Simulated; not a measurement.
# MgF2: stress in a strained cell, part 2 of 2

MgF2 is deformed so: equal xx and yy strain of +1 %. What stress and forces result, by LAPW, PAW and all-electron datasets made for the crystal?

DFT LDA; a database cell (COD). «Crystal datasets» are all-electron PAW datasets made for this crystal. The steps go on from the part before.

**5. All-electron PAW on datasets made for the crystal**

Contents of input.yaml:

```yaml
crystal:
  lattice:
    - [4.667513, 0.0, 0.0]
    - [0.0, 4.667513, 0.0]
    - [0.0, 0.0, 3.0159]
  atoms:
    - { symbol: Mg, position: [0.0, 0.0, 0.0] }
    - { symbol: Mg, position: [0.5, 0.5, 0.5] }
    - { symbol: F, position: [0.3028, 0.3028, 0.0] }
    - { symbol: F, position: [0.1972, 0.8028, 0.5] }
    - { symbol: F, position: [0.6972, 0.6972, 0.0] }
    - { symbol: F, position: [0.8028, 0.1972, 0.5] }
kpoints:
  mp_grid: { grid: [5, 5, 7] }
scf:
  occupations: { method: fermi_dirac, width: 0.02 }
hamiltonian:
  xc: lda
  pseudopotentials: { kind: all_electron, datasets: crystal }
output:
  forces: true
  stress: true
  eigenvalues: true
  efg: { contact_densities: true }
```

On the command line:

```bash
dft run input.yaml --threads 2 --pin off --max-ram 8192MiB --backend cpu --events-out ev --progress --plain --runs-dir out
```

Log:

```text
hamiltonian.pseudopotentials.datasets: crystal makes datasets for this crystal and solves the spheres of its atoms anew in each pass: cutoff 380.0 eV, the density's 1900.0 eV; for an error of 0.50 meV an atom under PBE, 3.0 meV for the cell; an energy difference from a run of another recipe may be off by several times the error for the cell, under r2SCAN by more, where some 0.1 meV an atom stays at smaller errors; F in spheres of 0.984 Å, 7 of its electrons in bands; Mg in spheres of 1.005 Å, 10 of its electrons in bands
Engine: dft
Pseudopotentials: kind: all_electron
Pseudopotential: Mg, paw, valence charge 10, recommended cutoff 380 eV (normal), Koelling and Harmon's equation, gaussian nucleus
Pseudopotential: F, paw, valence charge 7, recommended cutoff 380 eV (normal), Koelling and Harmon's equation, gaussian nucleus
Functional definition: SPW92
  exchange = slater_x
  correlation = pw_c
Crystal: 6 atoms, lattice volume = 65.703 Å³
Basis set: ecut = 380 eV, 1105 PW (Γ)
Bands: 30, of which v1, the nominal top of the filled ones, is band 24 counted from 1 (23 counted from 0)
Symmetry: 16 space group operations
Space group: P42/mnm (ITA 136), of the structure as read, at distance tolerance 4.0e-5 Å
k-points: 24 of 175
Non-local potential: Mg, projectors of the file, l = 0: 2, l = 1: 2
Non-local potential: F, projectors of the file, l = 0: 2, l = 1: 2
PAW form: soft (Blöchl's): semilocal exchange-correlation on the pseudo side does not see the compensation charge
PAW one-centre angular grid: Mg, 110 points (default); XC on its mesh's 1911 points in the sphere
PAW one-centre angular grid: F, 110 points (default); XC on its mesh's 1925 points in the sphere
Initial density: superposition of atomic densities (neutral atoms: chi_scale 0, normalization atom)
Initial wavefunctions: pseudopotential atomic-orbital guess
Functional: x = slater, c = lda
iter 1 solved again at ethr=1.46e-2 eV; its pass at ethr=1.00e-1 eV (dr2=7.03e0 eV) is discarded
SCF iter   1: F=—  HF=-21687.903043 eV  |F-HF|=—  |Δ(HF+E_count)|=         —  Δρ=1.11e-1  dr2=6.92e0  ethr=1.46e-2  ⟨swp⟩=3.0  Hψ=3671  notcnv=0
preconditioner: auto → Resta (q_TF=auto, 2.589 Å⁻¹)  ε∞=2.6  [insulator: Δε(μ)=8.368 eV  Ē_g=20.561 eV  σ=0.020 eV  W_gap=1.00  n_scr=18 (ndim 8)  ℏωp=25.9 eV  f_vac=0.000  D(μ)=0.00/eV (n_scr^D=0)  ε∞_Penn≈2.6]
iter 2 solved again at ethr=6.02e-4 eV; its pass at ethr=1.44e-2 eV (dr2=2.89e-1 eV) is discarded
SCF iter   2: F=—  HF=-21685.935453 eV  |F-HF|=—  |Δ(HF+E_count)|=    1.97e0  Δρ=3.00e-2  dr2=2.89e-1  ethr=6.02e-4  ⟨swp⟩=3.5  Hψ=3307  notcnv=0  defer=8
SCF iter   3: F=—  HF=-21685.821753 eV  |F-HF|=—  |Δ(HF+E_count)|=   1.14e-1  Δρ=1.54e-2  dr2=1.39e-1  ethr=6.02e-4  ⟨swp⟩=2.5  Hψ=1454  notcnv=0  defer=3
SCF iter   4: F=—  HF=-21685.790233 eV  |F-HF|=—  |Δ(HF+E_count)|=   3.15e-2  Δρ=3.49e-3  dr2=2.95e-3  ethr=2.89e-4  ⟨swp⟩=2.9  Hψ=1714  notcnv=0  defer=4
SCF iter   5: F=—  HF=-21685.796681 eV  |F-HF|=—  |Δ(HF+E_count)|=   6.45e-3  Δρ=4.44e-4  dr2=2.30e-5  ethr=6.14e-6  ⟨swp⟩=3.6  Hψ=2058  notcnv=0  defer=6
SCF iter   6: F=—  HF=-21685.796688 eV  |F-HF|=—  |Δ(HF+E_count)|=   7.76e-6  Δρ=9.94e-5  dr2=1.99e-6  ethr=4.79e-8  ⟨swp⟩=3.0  Hψ=1384  notcnv=0  defer=2
SCF iter   7: F=—  HF=-21685.796689 eV  |F-HF|=—  |Δ(HF+E_count)|=   1.05e-6  Δρ=1.63e-5  dr2=1.38e-7  ethr=4.15e-9  ⟨swp⟩=3.1  Hψ=1758  notcnv=0  defer=2
SCF iter   8: F=-21685.796689 eV  HF=-21685.796689 eV  |F-HF|=1.98e-9  |Δ(HF+E_count)|=   1.48e-7  Δρ=5.35e-6  dr2=2.63e-8  ethr=2.88e-10  ⟨swp⟩=3.1  Hψ=1509  notcnv=0  defer=2
SCF 1 converged in 8 iterations: F = -21685.796695 eV  dr2 = 2.63e-8
  Residual-converged pass: ⟨swp⟩=3.0  Hψ=1381  notcnv=0  max |occ|·‖R‖ = 6.6e-6 eV (tolerance 6.7e-6 eV)  dr2=2.61e-8  dr2_onsite=2.94e-9  max |Δocc| = 0.0e0
SCF converged after 8 iterations
Free energy (F): -21685.796695 eV
Harris-Foulkes:  -21685.796695 eV  (|F-HF|=1.98e-9)
Internal energy: -21685.796695 eV  (E = F + TS)
E sigma→0 (E₀):  -21685.796695 eV
Past the cutoff: the bands carry plane waves up to 1.75 times it, of which those up to 1.5 times it add -0.000377 eV an atom, each by itself; the spheres take 0.000389 eV an atom off the energy for waves past 1.75 times it
By the cutoff:   a pressure is off by up to 0.011 GPa (1.2 times the spheres' own share and the shells' term, over an atom's volume, and 0.004 GPa: a bound that held against runs at twice the plane waves)
Past the cutoffs: a stress includes 0.0052 GPa for waves and charges beyond them, in addition to the slope of what the spheres take
In the spheres:  the bands' charges fall short by 8.7e-7 e at most (sound up to 1e-3)
Fermi energy:    5.175626 eV
--- Per-component energies (eV) ---
  The terms above E_closure are by the made datasets' own strengths, without shells solved beside the bands.
--- Forces (eV/Å), atoms counted from 1 ---
  atom   1  Mg     0.00000000    -0.00000000     0.00000000
  atom   2  Mg     0.00000000     0.00000000     0.00000000
  atom   3  F      0.03848911     0.03848911     0.00000000
  atom   4  F     -0.03848911     0.03848911     0.00000000
  atom   5  F     -0.03848911    -0.03848911     0.00000000
  atom   6  F      0.03848911    -0.03848911     0.00000000
  max |Σ_I F_I| component: 1.39e-17 eV/Å
--- Stress (GPa, compression-positive) ---
       -5.497253       0.000000       0.000000
        0.000000      -5.497253       0.000000
        0.000000       0.000000      -3.328847
  P = ⅓ Tr σ = -4.7745 GPa (-47.745 kbar)
--- PAW observables at the nuclei: V_zz in 10²¹ V/m², potentials from the cell's mean, atoms counted from 1 ---
  atom   1  Mg V_zz =    -0.450350   η = 0.9301   by run symmetry: allowed
            electrostatic potential = -1097.657442 V   contact ρ = 7716.747431 e/Å³
  atom   2  Mg V_zz =    -0.450350   η = 0.9301   by run symmetry: allowed
            electrostatic potential = -1097.657442 V   contact ρ = 7716.747431 e/Å³
  atom   3  F  V_zz =    -5.013550   η = 0.4316   by run symmetry: allowed
            electrostatic potential = -733.352738 V   contact ρ = 3084.210461 e/Å³
  atom   4  F  V_zz =    -5.013550   η = 0.4316   by run symmetry: allowed
            electrostatic potential = -733.352738 V   contact ρ = 3084.210461 e/Å³
  atom   5  F  V_zz =    -5.013550   η = 0.4316   by run symmetry: allowed
            electrostatic potential = -733.352738 V   contact ρ = 3084.210461 e/Å³
  atom   6  F  V_zz =    -5.013550   η = 0.4316   by run symmetry: allowed
            electrostatic potential = -733.352738 V   contact ρ = 3084.210461 e/Å³
--- Band table (eV; the first three rows and the last of 24) ---
  k-point 0: bands = ["-68.1789", "-68.1779", "-35.6252", "-35.6252", "-35.6045", "-35.6045", "-35.6042", "-35.6008", "-18.5726", "-17.7246", "-17.7246", "-17.6470", "-2.3784", "-0.7734", "-0.3798", "-0.3798", "-0.0990", "-0.0383", "0.5964", "0.5964", "1.0864", "1.4537", "1.4537", "1.7974", "8.5530", "13.6590", "13.6590"]
  k-point 1: bands = ["-68.1783", "-68.1774", "-35.6227", "-35.6227", "-35.6138", "-35.6108", "-35.6042", "-35.6042", "-18.4914", "-17.7105", "-17.7105", "-17.6519", "-2.2423", "-0.6293", "-0.3130", "-0.3130", "-0.2575", "-0.1695", "0.3989", "0.3989", "0.6858", "1.3865", "1.3865", "1.7007", "9.1677", "14.1211", "14.1211"]
  k-point 2: bands = ["-68.1769", "-68.1763", "-35.6352", "-35.6332", "-35.6165", "-35.6165", "-35.6039", "-35.6039", "-18.2801", "-17.6903", "-17.6785", "-17.6785", "-1.8823", "-0.6728", "-0.4502", "-0.2506", "-0.2506", "-0.2287", "-0.0616", "0.1117", "0.1117", "1.1990", "1.1990", "1.4056", "10.6333", "15.2051", "15.2051"]
  k-point 23: bands = ["-68.1756", "-68.1756", "-35.6521", "-35.6517", "-35.6106", "-35.6102", "-35.6049", "-35.6048", "-17.8803", "-17.8544", "-17.6977", "-17.6919", "-1.9450", "-1.8886", "-1.1917", "-1.1841", "-0.0597", "0.2477", "0.3204", "0.5523", "1.0779", "1.1375", "1.2371", "1.2773", "13.8440", "14.5761", "14.6547"]
```

It took 4.3 s on 2 threads of Intel Xeon Platinum 8488C (Sapphire Rapids), shared host; peak memory 0.6 GiB.

In short: pressure -4.77 GPa; gap on the k mesh 6.76 eV (an odd mesh misses the zone boundary); largest force 0.054 eV/Å; Vzz Mg1 -0.45 (η = 0.93), F3 -5.01 (η = 0.43) (10²¹ V/m²).

**6. Stress and forces compared**

Stress (GPa, compression positive):

```
          method     xx     yy     zz    yz    xz    xy
            LAPW  -5.50  -5.50  -3.33  0.00  0.00  0.00
             PAW  -5.62  -5.62  -3.49  0.00  0.00  0.00
crystal datasets  -5.50  -5.50  -3.33  0.00  0.00  0.00
```

Forces (eV/Å):

```
atom  LAPW x  LAPW y  LAPW z   PAW x   PAW y  PAW z  crystal datasets x  crystal datasets y  crystal datasets z
 Mg1   0.000   0.000   0.000   0.000   0.000  0.000               0.000               0.000               0.000
 Mg2   0.000   0.000   0.000   0.000   0.000  0.000               0.000               0.000               0.000
  F3   0.039   0.039   0.000   0.040   0.040  0.000               0.038               0.038               0.000
  F4  -0.039   0.039   0.000  -0.040   0.040  0.000              -0.038               0.038               0.000
  F5  -0.039  -0.039   0.000  -0.040  -0.040  0.000              -0.038              -0.038               0.000
  F6   0.039  -0.039   0.000   0.040  -0.040  0.000               0.038              -0.038               0.000
```

```
          method  pressure (GPa)  gap on the k mesh (eV)  largest force (eV/Å)  Vzz Mg1 (10²¹ V/m²)  Vzz F3 (10²¹ V/m²)  SCF cycles, all passes
            LAPW           -4.77                    6.76                 0.055                    –                   –                       8
             PAW           -4.91                    6.77                 0.057                -0.42               -5.06                       6
crystal datasets           -4.77                    6.76                 0.054                -0.45               -5.01                       8
```

**7. Outcome**

What follows sums up all 2 parts.

```
                                 quantity                                              value
                                 pressure  LAPW -4.77, PAW -4.91, crystal datasets -4.77 GPa
largest shear or deviatoric stress (LAPW)                                           1.45 GPa
```

**Reading.** The largest part of the stress beyond the pressure is 1.45 GPa in size, in the zz component; the atoms are carried along and not relaxed. No run of the undeformed cell stands beside it, so the pressure holds what the given cell had before the change. PAW: stress within 0.16 GPa of LAPW, forces within 2 meV/Å. Crystal datasets: stress within 0.01 GPa of LAPW, forces within 1 meV/Å.
